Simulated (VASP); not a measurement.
# TaN (P6_3/mmc) in VASP: electric field gradients with PBE

Aim: the electric field gradients of TaN with PBE.

All numbers are computed with VASP 6.6.1; they aren't measurements. Logs are shortened: lines on timing, memory, paths and dates and some standing lists are left out, and cuts for length are marked.

**1. The crystal as given**

The structure is hexagonal, space group P6_3/mmc (No. 194). The conventional cell has a = 3.048 Å, b = 3.048 Å, c = 4.918 Å, α = 90.00°, β = 90.00°, γ = 120.00°. Ta (site symmetry -3m) has 6 N at 2.15 Å and 2 Ta at 2.46 Å as nearest neighbours. Around N (site symmetry -6m2) lie 6 Ta at 2.15 Å.

**2. Electric field gradients, PBE**

Contents of INCAR:

```
  PREC = Accurate
  ENCUT = 520
  EDIFF = 1E-8
  ISMEAR = -1
  SIGMA = 0.01
  LREAL = False
  LASPH = True
  NELM = 100
  ALGO = Normal
  ISIF = 2
  LWAVE = False
  LCHARG = False
  GGA = PE
  LEFG = True
  NBANDS = 24
```

Contents of KPOINTS:

```
regular mesh
0
Gamma
  11 11 6
```

Contents of POSCAR:

```
TaN
1.0
    3.0480019786      0.0000000000      0.0000000000
   -1.5240009893      2.6396471442      0.0000000000
    0.0000000000      0.0000000000      4.9180000000
Ta N
2 2
Direct
    0.0000000000      0.0000000000      0.0000000000
    0.0000000000      0.0000000000      0.5000000000
    0.3333333333      0.6666666667      0.2500000000
    0.6666666667      0.3333333333      0.7500000000
```

Potentials or basis: VASP PAW PBE potentials, release 64 (Ta_pv, N).

The run is started by

```console
> cat potpaw_PBE.64/Ta_pv/POTCAR potpaw_PBE.64/N/POTCAR > POTCAR
> mpirun -np 1 vasp_std > vasp.out
```

OUTCAR:

```text
PREC = Accurate
   ENCUT = 520
   EDIFF = 1E-8
   ISMEAR = -1
   LREAL = False
   LASPH = True
   NELM = 100
   ISIF = 2
   GGA = PE

 ion  position               nearest neighbor table
   1  0.000  0.000  0.000-   3 2.15   4 2.15   3 2.15   4 2.15   4 2.15   3 2.15   2 2.46   2 2.46

   2  0.000  0.000  0.500-   3 2.15   4 2.15   3 2.15   4 2.15   4 2.15   3 2.15   1 2.46   1 2.46

   3  0.333  0.667  0.250-   1 2.15   2 2.15   1 2.15   2 2.15   1 2.15   2 2.15
   4  0.667  0.333  0.750-   1 2.15   2 2.15   1 2.15   2 2.15   1 2.15   2 2.15

  LATTYP: Found a hexagonal cell.
 ALAT       =     3.0480019786
 C/A-ratio  =     1.6135160130

  Lattice vectors:

 A1 = (   3.0480019786,   0.0000000000,   0.0000000000)
 A2 = (  -1.5240009893,   2.6396471442,   0.0000000000)
 A3 = (   0.0000000000,   0.0000000000,   4.9180000000)

Analysis of symmetry for initial positions (statically):
=====================================================================
 Subroutine PRICEL returns:
 Original cell was already a primitive cell.

 Routine SETGRP: Setting up the symmetry group for a
 hexagonal supercell.

 Subroutine GETGRP returns: Found 24 space group operations
 (whereof 12 operations were pure point group operations)
 out of a pool of 24 trial point group operations.

The static configuration has the point symmetry D_3d.
 The point group associated with its full space group is D_6h.

Analysis of symmetry for dynamics (positions and initial velocities):
=====================================================================
 Subroutine PRICEL returns:
 Original cell was already a primitive cell.

 Routine SETGRP: Setting up the symmetry group for a
 hexagonal supercell.

 Subroutine GETGRP returns: Found 24 space group operations
 (whereof 12 operations were pure point group operations)
 out of a pool of 24 trial point group operations.

The dynamic configuration has the point symmetry D_3d.
 The point group associated with its full space group is D_6h.

 Subroutine INISYM returns: Found 24 space group operations
 (whereof 12 operations are pure point group operations),
 and found     1 'primitive' translations

----------------------------------------------------------------------------------------

                                     Primitive cell

  volume of cell :      39.5685

  direct lattice vectors                    reciprocal lattice vectors
     3.048001979  0.000000000  0.000000000     0.328083777  0.189419257  0.000000000
    -1.524000989  2.639647144  0.000000000     0.000000000  0.378838513  0.000000000
     0.000000000  0.000000000  4.918000000     0.000000000  0.000000000  0.203334689

  length of vectors
     3.048001979  3.048001979  4.918000000     0.378838513  0.378838513  0.203334689

  position of ions in fractional coordinates (direct lattice)
     0.000000000  0.000000000  0.000000000
     0.000000000  0.000000000  0.500000000
     0.333333333  0.666666667  0.250000000
     0.666666667  0.333333333  0.750000000

  ion indices of the primitive-cell ions
   primitive index   ion index
                 1           1
                 2           2
                 3           3
                 4           4

----------------------------------------------------------------------------------------

 KPOINTS: regular mesh

Automatic generation of k-mesh.
 Grid dimensions read from file:
 generate k-points for:   11   11    6

 Generating k-lattice:

  Cartesian coordinates                     Fractional coordinates (reciprocal lattice)
     0.029825798  0.017219932  0.000000000     0.090909091  0.000000000  0.000000000
     0.000000000  0.034439865  0.000000000     0.000000000  0.090909091  0.000000000
[... 44 lines left out ...]
   dimension x,y,z NGXF=    48 NGYF=   48 NGZF=   80
   ions per type =               2   2
   NGX,Y,Z   is equivalent  to a cutoff of  13.09, 13.09, 13.52 a.u.
   NGXF,Y,Z  is equivalent  to a cutoff of  26.18, 26.18, 27.04 a.u.
 SYSTEM =  unknown system
   PREC   = accura    normal or accurate (medium, high low for compatibility)
   ISTART =      0    job   : 0-new  1-cont  2-samecut
   ICHARG =      2    charge: 1-file 2-atom 10-const
   ISPIN  =      1    spin polarized calculation?
   LNONCOLLINEAR =      F non collinear calculations
   LSORBIT =      F    spin-orbit coupling
   LASPH  =      T    aspherical Exc in radial PAW
   ENCUT  =  520.0 eV  38.22 Ry    6.18 a.u.   5.67  5.67  9.14*2*pi/ulx,y,z
   NELM   =    100;   NELMIN=  2; NELMDL= -5     # of ELM steps
   EDIFF  = 0.1E-07   stopping-criterion for ELM
   LREAL  =      F    real-space projection
   EDIFFG = 0.1E-06   stopping-criterion for IOM
   NSW    =      0    number of steps for IOM
   IBRION =     -1    ionic relax: 0-MD 1-quasi-New 2-CG
   NFREE  =      0    steps in history (QN), initial steepest desc. (CG)
   ISIF   =      2    stress and relaxation
   ISYM   =      2    0-nonsym 1-usesym 2-fastsym
   POTIM  = 0.5000    time-step for ionic-motion
   TEBEG  =    0.0;   TEEND  =   0.0 temperature during run
   PSTRESS=    0.0 pullay stress
   NELECT =      32.0000    total number of electrons
   NUPDOWN=      -1.0000    fix difference up-down
   EMIN   =  10.00;   EMAX   =-10.00  energy-range for DOS
   EFERMI =   0.00;   METHOD = LEGACY
   ISMEAR =    -1;   SIGMA  =   0.01  broadening in eV -4-tet -1-fermi 0-gaus
   EFERMI_NEDOS =   21; number of points for ismear=-14 and -15
   IALGO  =     38    algorithm
   IMIX   =      4    mixing-type and parameters
     AMIX     =   0.40;   BMIX     =  1.00
     AMIX_MAG =   1.60;   BMIX_MAG =  1.00
  volume/ion in A,a.u.               =       9.89        66.76
  Fermi-wavevector in a.u.,A,eV,Ry     =   1.525252  2.882308 31.652508  2.326394
  Thomas-Fermi vector in A             =   2.633448
   LORBIT       =      0    0 simple, 1 ext, 2 COOP (PROOUT), +10 PAW based schemes
   GGA     = PE    functional components
   LHFCALC =     F    Hartree Fock is set to
   AEXX    =    0.0000 exact exchange contribution
   IVDW    =     0    specifies the selected vdW correction
   LEPSILON=     F    determine dielectric tensor
   LRPA    =     F    only Hartree local field effects (RPA)
 non-spin polarized calculation
  energy-cutoff  :      520.00
  volume of cell :       39.57
 maximum number of plane-waves:      1092
 NGX is ok and might be reduce to    24
   NGX = 11   NGY = 11   NGZ = 19

 number of electron      32.0000002 magnetization

 Free energy of the ion-electron system (eV)
  ---------------------------------------------------
  ext. energy  EPLUGINS =         0.00000000
  ---------------------------------------------------
  free energy    TOTEN  =       -41.29813211 eV

  energy without entropy =      -41.29760947  energy(sigma->0) =      -41.29787079

 E-fermi :   9.9509     XC(G=0): -13.7469

 val. band max:        9.9310280480   @ k =   0.0000   0.0000   0.5000
 cond. band min:       9.9722363688   @ k =   0.1818   0.1818   0.0000
 fundamental gap:      0.0412083208
 Fermi energy:         9.9508639098

 k-point     1 :       0.0000    0.0000    0.0000
  band No.  band energies     occupation
      1     -27.2925      2.00000
      2     -25.4346      2.00000
      3     -25.4346      2.00000
      4     -25.0588      2.00000
      5     -25.0588      2.00000
      6     -24.2544      2.00000
[... 637 lines left out ...]
     23      16.1823      0.00000
     24      16.6342      0.00000

 [... further k-points ...]

------------------------ aborting loop because EDIFF is reached ----------------------------------------

  FORCE on cell =-STRESS in cart. coord.  units (eV):
  Direction    XX          YY          ZZ          XY          YZ          ZX
  --------------------------------------------------------------------------------------
  -------------------------------------------------------------------------------------
  Total        8.1931589      8.1931589     28.7162837     -0.0000000      0.0000000      0.0000000
  in kB      331.7510582    331.7510582   1162.7575617     -0.0000000      0.0000000      0.0000000
  external PRESSURE =     608.7532261 kB  Pullay stress =       0.0000000 kB

 VOLUME and BASIS-vectors are now :
 -----------------------------------------------------------------------------
  energy-cutoff  :      520.00
  volume of cell :       39.57
      direct lattice vectors                 reciprocal lattice vectors
     3.048001979  0.000000000  0.000000000     0.328083777  0.189419257  0.000000000
    -1.524000989  2.639647144  0.000000000     0.000000000  0.378838513  0.000000000
     0.000000000  0.000000000  4.918000000     0.000000000  0.000000000  0.203334689

 POSITION                                       TOTAL-FORCE (eV/Angst)
 -----------------------------------------------------------------------------------
      0.00000      0.00000      0.00000         0.000000      0.000000      0.000000
      0.00000      0.00000      2.45900        -0.000000      0.000000      0.000000
     -0.00000      1.75976      1.22950        -0.000000      0.000000     -0.000000
      1.52400      0.87988      3.68850         0.000000      0.000000      0.000000
 -----------------------------------------------------------------------------------
    total drift:                               -0.000000      0.000000      0.000000

  FREE ENERGIE OF THE ION-ELECTRON SYSTEM (eV)
  ---------------------------------------------------
  free  energy   TOTEN  =       -41.2981321069 eV

  energy  without entropy=      -41.2976094711  energy(sigma->0) =      -41.29787079

 Electric field gradients (V/A^2)
---------------------------------------------------------------------
 ion       V_xx      V_yy      V_zz      V_xy      V_xz      V_yz
---------------------------------------------------------------------
   1      82.854    82.853  -165.707    -0.000    -0.000     0.000
   2      82.854    82.853  -165.707    -0.000     0.000    -0.000
   3      -3.213    -3.212     6.424     0.001     0.000    -0.000
   4      -3.213    -3.212     6.424     0.001     0.000     0.000
---------------------------------------------------------------------

 Electric field gradients after diagonalization (V/A^2)
 (convention: |V_zz| > |V_xx| > |V_yy|)
----------------------------------------------------------------------
 ion       V_xx      V_yy      V_zz     asymmetry (V_yy - V_xx)/ V_zz
----------------------------------------------------------------------
   1      82.854    82.853  -165.707       0.000
   2      82.854    82.853  -165.707       0.000
   3      -3.213    -3.212     6.424       0.000
   4      -3.213    -3.212     6.424       0.000
----------------------------------------------------------------------

           NMR quadrupolar parameters

 Cq : quadrupolar parameter    Cq=e*Q*V_zz/h
 eta: asymmetry parameters     (V_yy - V_xx)/ V_zz
 Q  : nuclear electric quadrupole moment in mb (millibarn)
----------------------------------------------------------------------
 ion       Cq(MHz)       eta       Q (mb)
----------------------------------------------------------------------
   1      -0.401       0.000       1.000
   2      -0.401       0.000       1.000
   3       0.016       0.000       1.000
   4       0.016       0.000       1.000
----------------------------------------------------------------------
```

Run time: 43 s. Hardware: 1 thread of Intel Xeon Platinum 8559C (Emerald Rapids), shared host; peak memory 0.19 GiB.

Results:

```
Free energy            : -41.2981 eV
Pressure               : 60.9 GPa
Band gap on the k mesh : none (metal or under the smearing width)
```

Electric field gradients, principal values (V/Å²):
```
atom     Vxx     Vyy       Vzz
1 Ta  82.853  82.854  -165.707
2 Ta  82.853  82.854  -165.707
 3 N  -3.212  -3.213     6.424
 4 N  -3.212  -3.213     6.424
```

Caveat: the pressure on the cell as given is tens of GPa.
